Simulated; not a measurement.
**Several inputs for Cs2Hg3S4**

Cell: a refined structure from the COD, atoms as given.

```cif
data_Cs2Hg3S4
_symmetry_space_group_name_H-M 'Ibam'
_symmetry_Int_Tables_number 72
_cell_length_a 6.2778
_cell_length_b 11.6010
_cell_length_c 14.4310
_cell_angle_alpha 90.000
_cell_angle_beta 90.000
_cell_angle_gamma 90.000
loop_
_atom_site_label
_atom_site_type_symbol
_atom_site_symmetry_multiplicity
_atom_site_Wyckoff_symbol
_atom_site_fract_x
_atom_site_fract_y
_atom_site_fract_z
Cs Cs 8 j 0.7582 0.1212 0.0000
Hg5 Hg 4 b 0.5000 0.0000 0.2500
Hg7 Hg 8 g 0.0000 0.1598 0.2500
S S 16 k 0.2795 0.1316 0.1430
```

One atom of each set is listed; the run and its k-mesh use a cell of 18 atoms with edges of 9.78, 9.78, 9.78 Å.

Reference run. Method: Kohn–Sham DFT, PBE, plane waves and PAW, scalar-relativistic, 420 eV cutoff, Γ-centred 5×5×5 k-points, Fermi–Dirac smearing 0.02 eV.

It gives V_zz (10²¹ V/m²) Hg7 -57.5 (η 0.18), S -11.60 (η 0.84), Cs 5.80 (η 0.11), among others. Each of these runs changes the input as listed (caps on SCF iterations aside):

A. scf.lower_state_search: not typed → light; crystal.symmetry: not typed → {detect: false}; kpoints.mp_grid.grid: [5, 5, 5] → [2, 2, 2]
B. scf.convergence.dr2_threshold: not typed → 1e-11; scf.occupations.method: fermi_dirac → cold; scf.occupations.width: 0.02 → 0.15; magnetization: not typed → {spin_polarized: true}

(1) How does each run end, and how far do the gradients move?

Results:

(1) 

```csv
run,Hg7 V_zz (η),S V_zz (η),Cs V_zz (η),"largest change of a gradient tensor, all atoms",note
A,-57.6 (0.18),-11.60 (0.83),5.80 (0.09),0.23,converged; mesh coarser than the reference's
B,-57.5 (0.18),-11.60 (0.84),5.80 (0.11),0.00,converged
```

Run A moves them most, on Hg7 (V_zz from -57.5 to -57.6); against its own size the tensor moves most on Hg5 among sites above 0.3 (by 0.21, V_zz from 4.84 to 4.99).

In run A the shift comes from kpoints.mp_grid.grid: the other keys steer the path to self-consistency or leave the density as it is.

On the reference run: The largest force is 0.3 eV/Å, so the atoms aren't at the calculated equilibrium and relaxing them would move these values. Spin–orbit coupling is left out, which by the program's warning shifts gradients at and beside heavy atoms such as Hg by some per cent, and by up to a factor of two.

Cost: 3 timed runs behind this (inputs of 18 atoms) took 51 s to 9 min of wall time each, on one thread of Arm Neoverse V1. Launch command: `dft run input.yaml --threads 1 --pin off --max-ram 3072MiB --backend cpu --events-out ev --progress --plain --runs-dir out`. The hosts were shared with other jobs. The program was a development build.
